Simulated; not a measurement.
# ThGe2: finding the volume of zero pressure, part 2 of 3

The cell of ThGe2 is brought to zero pressure in steps from a wide start, first on a coarse mesh.

DFT PBE, scalar-relativistic, plane waves, PAW.

### 4 Coarse mesh, 23.59 Å³/atom

Input file input.yaml:

```yaml
crystal:
  lattice:
    - [2.0281215784, -8.3798117126, 0.0]
    - [2.0281215784, 8.3798117126, 0.0]
    - [0.0, 0.0, 4.1648539631]
  atoms:
    - { symbol: Ge, position: [0.2986027506, 0.7013972494, 0.5] }
    - { symbol: Ge, position: [0.7013972494, 0.2986027506, 0.5] }
    - { symbol: Ge, position: [0.5, 0.5, 0.0] }
    - { symbol: Ge, position: [0.0, 0.0, 0.5] }
    - { symbol: Th, position: [0.1384120864, 0.8615879136, 0.0] }
    - { symbol: Th, position: [0.8615879136, 0.1384120864, 0.0] }
basis:
  ecutwfc: 420
kpoints:
  mp_grid: { grid: [6, 6, 4] }
hamiltonian:
  xc: pbe
scf:
  occupations: { method: gaussian, width: 0.1 }
output:
  forces: true
  stress: true
  eigenvalues: true
relax:
  adjacent_minimum: "off"
  f_tol: 0.03
  max_steps: 40
  cell: { stress_tol: 0.3, fix: [volume] }
```

Started as:

```bash
dft run input.yaml --threads 2 --pin off --max-ram 5632MiB --backend cpu --events-out ev --progress --plain --runs-dir out
```

The log of the run, cut to the lines that bear on the results:

```text
[...]
relax step   4: F+E_penalty+E_count = -43651.08909661 eV  Δ(F+E_penalty+E_count) = +2.073e-6 eV  max|allowed force component| = 3.657e-3 eV/Å  Δτ_max = 0.0000 Å  P = +0.002 GPa  Ω = 141.566 Å³  fix = [volume]  reactions: volume +0.002 GPa  stress off target by 1.76e-2 GPa on what of the [...]
SCF converged after 3 iterations
Free energy (F): -43651.089097 eV
[...]
E sigma→0 (E₀):  -43651.082340 eV
[...]
    - [2.0292417734798995, 8.370658379363057, 0.0]
    - [0.0, 0.0, 4.167106616491991]
  atoms:
    - { symbol: Ge, position: [0.2988192871542963, 0.7011807128457037, 0.5] }
    - { symbol: Ge, position: [0.7011807128457037, 0.2988192871542963, 0.5] }
    - { symbol: Ge, position: [0.5, 0.5, 0.0] }
    - { symbol: Ge, position: [8.625509416122743e-21, -8.625509416122743e-21, 0.5] }
    - { symbol: Th, position: [0.13875442982358904, 0.861245570176411, 0.0] }
    - { symbol: Th, position: [0.861245570176411, 0.13875442982358904, 0.0] }
```

It took 33 s on 2 threads of Intel Xeon Platinum 8259CL at 2.50GHz (Skylake/Cascade Lake), shared host; peak memory 0.63 GiB.

### 5 Fine mesh, 23.59 Å³/atom

Input file input.yaml:

```yaml
crystal:
  lattice:
    - [2.0292417735, -8.3706583794, 0.0]
    - [2.0292417735, 8.3706583794, 0.0]
    - [0.0, 0.0, 4.1671066165]
  atoms:
    - { symbol: Ge, position: [0.2988192872, 0.7011807128, 0.5] }
    - { symbol: Ge, position: [0.7011807128, 0.2988192872, 0.5] }
    - { symbol: Ge, position: [0.5, 0.5, 0.0] }
    - { symbol: Ge, position: [0.0, 0.0, 0.5] }
    - { symbol: Th, position: [0.1387544298, 0.8612455702, 0.0] }
    - { symbol: Th, position: [0.8612455702, 0.1387544298, 0.0] }
basis:
  ecutwfc: 420
kpoints:
  mp_grid: { grid: [10, 10, 8] }
hamiltonian:
  xc: pbe
scf:
  occupations: { method: gaussian, width: 0.1 }
output:
  forces: true
  stress: true
  eigenvalues: true
relax:
  adjacent_minimum: "off"
  f_tol: 0.005
  max_steps: 40
  cell: { stress_tol: 0.05, fix: [volume] }
checkpoint:
  read: start.run
  write: ck
  compress: false
  write_wavefunctions: false
  write_every: 100000
```

Started as:

```bash
dft run input.yaml --threads 2 --pin off --max-ram 5632MiB --backend cpu --events-out ev --progress --plain --runs-dir out
```

The log of the run, cut to the lines that bear on the results:

```text
[...]
relax step   6: F+E_penalty+E_count = -43651.03115429 eV  Δ(F+E_penalty+E_count) = -5.532e-6 eV  max|allowed force component| = 1.872e-4 eV/Å  Δτ_max = 0.0000 Å  P = +0.050 GPa  Ω = 141.566 Å³  fix = [volume]  reactions: volume +0.050 GPa  stress off target by 2.38e-3 GPa on what of the [...]
SCF converged after 6 iterations
Free energy (F): -43651.031154 eV
[...]
E sigma→0 (E₀):  -43651.024655 eV
[...]
    - [2.0303679052592583, 8.314147283245404, 0.0]
    - [0.0, 0.0, 4.1931033874441335]
  atoms:
    - { symbol: Ge, position: [0.29919597191157243, 0.7008040280884276, 0.5] }
    - { symbol: Ge, position: [0.7008040280884276, 0.29919597191157243, 0.5] }
    - { symbol: Ge, position: [0.5, 0.5, 0.0] }
    - { symbol: Ge, position: [-2.1587353573718498e-21, 2.1587353573718535e-21, 0.5] }
    - { symbol: Th, position: [0.13864696460279852, 0.8613530353972014, 0.0] }
    - { symbol: Th, position: [0.8613530353972014, 0.13864696460279852, 0.0] }
```

Run time: 3.1 min. Hardware: 2 threads of Intel Xeon Platinum 8259CL at 2.50GHz (Skylake/Cascade Lake), shared host; peak memory 1 GiB.

start.run is the saved state of the run that this one goes on from.

### 6 Fine mesh, 23.69 Å³/atom

Input file input.yaml:

```yaml
crystal:
  lattice:
    - [2.0330714609, -8.325218065, 0.0]
    - [2.0330714609, 8.325218065, 0.0]
    - [0.0, 0.0, 4.1986867541]
  atoms:
    - { symbol: Ge, position: [0.2991959719, 0.7008040281, 0.5] }
    - { symbol: Ge, position: [0.7008040281, 0.2991959719, 0.5] }
    - { symbol: Ge, position: [0.5, 0.5, 0.0] }
    - { symbol: Ge, position: [0.0, 0.0, 0.5] }
    - { symbol: Th, position: [0.1386469646, 0.8613530354, 0.0] }
    - { symbol: Th, position: [0.8613530354, 0.1386469646, 0.0] }
basis:
  ecutwfc: 420
kpoints:
  mp_grid: { grid: [10, 10, 8] }
hamiltonian:
  xc: pbe
scf:
  occupations: { method: gaussian, width: 0.1 }
output:
  forces: true
  stress: true
  eigenvalues: true
  write_density: true
  write_potential: true
  elf: true
  volumetric_format: npy
relax:
  adjacent_minimum: "off"
  f_tol: 0.005
  max_steps: 40
  cell: { stress_tol: 0.05, fix: [volume] }
```

Started as:

```bash
dft run input.yaml --threads 2 --pin off --max-ram 5632MiB --backend cpu --events-out ev --progress --plain --runs-dir out
```

The log of the run, cut to the lines that bear on the results:

```text
[...]
relax step   4: F+E_penalty+E_count = -43651.03070656 eV  Δ(F+E_penalty+E_count) = -4.777e-7 eV  max|allowed force component| = 3.787e-4 eV/Å  Δτ_max = 0.0000 Å  P = -0.302 GPa  Ω = 142.132 Å³  fix = [volume]  reactions: volume -0.302 GPa  stress off target by 2.25e-3 GPa on what of the [...]
SCF converged after 3 iterations
Free energy (F): -43651.030707 eV
[...]
E sigma→0 (E₀):  -43651.024191 eV
[...]
    - { symbol: Ge, position: [0.2991667065861231, 0.7008332934138769, 0.5000000000000001] }
    - { symbol: Ge, position: [0.7008332934138769, 0.2991667065861231, 0.5000000000000001] }
    - { symbol: Ge, position: [0.5, 0.5, 3.76158192263132e-37] }
    - { symbol: Ge, position: [-2.170518065353731e-21, 2.1705180653537333e-21, 0.5000000000000001] }
    - { symbol: Th, position: [0.13858408029356084, 0.8614159197064392, 2.3321807920314184e-35] }
    - { symbol: Th, position: [0.8614159197064392, 0.13858408029356084, -2.2945649728051052e-35] }
```

Wall time 2.2 min (2 threads of Intel Xeon Platinum 8259CL at 2.50GHz (Skylake/Cascade Lake), shared host); peak memory 1 GiB.

[end of part 2 of 3]
